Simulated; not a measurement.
TaP:

```xyz
4
Lattice="-1.6625 1.6625 5.7007 1.6625 -1.6625 5.7007 1.6625 1.6625 -5.7007" Properties=species:S:1:pos:R:3 pbc="T T T"
Ta    0.0000    0.0000    8.5463
Ta    1.6625    0.0000    5.6960
P     0.0000    0.0000    1.8974
P     0.0000    1.6625    4.7477
```

The cell is a database's computed one.

```yaml
Program: an electronic-structure code
Task: relaxation of cell and atoms
Functional: PBEsol
Potentials_or_basis: built-in PAW
Cutoff: "420 eV (not typed: the program's choice for these potentials)"
k_mesh: 11 × 11 × 11
Occupations: fermi-dirac, width 0.05 eV
Spin: no spin polarisation
```

At the start: volume 15.76 Å³/atom.

Task: How do energy, volume and symmetry change on relaxing?

Result: It ends after 5 steps and the volume is 15.44 Å³/atom (-2.0 %); space group I4_1md (No. 109, to 0.05 Å).

Step by step:
```tsv
step	energy change (eV)	largest force (eV/Å)	volume (Å³)
1	0.0000	0.0135	63.02
2	-0.0066	0.0272	60.82
3	-0.0176	0.0014	61.79
4	-0.0176	0.0013	61.76
5	-0.0172	0.0013	61.76
```

Final structure:
```
CELL_PARAMETERS angstrom
-1.65500 1.65500 5.63746
1.65500 -1.65500 5.63746
1.65500 1.65500 -5.63746
ATOMIC_POSITIONS crystal
Ta 0.74936 0.74936 0.00000
Ta 0.49936 0.99936 0.50000
P 0.16664 0.16664 0.00000
P 0.91664 0.41664 0.50000
```

Caveat: the plane-wave basis is chosen anew once the cell has moved, so the energies of steps on either side of that aren't comparable; the PAW data sets come from PBE, with cores solved anew for the run's functional, which leaves a small shift of forces and pressure.

Run time: the PBEsol cell relaxation behind this (4 atoms in its input) took 31 s on 2 threads of Intel Xeon Platinum 8175M (Skylake/Cascade Lake), with a peak memory of 0.52 GiB. Launch command: `dft run input.yaml --threads 2 --pin off --max-ram 5632MiB --backend cpu --events-out ev --progress --plain --runs-dir out`. The host was shared, so the time is rough. The program was a development build.
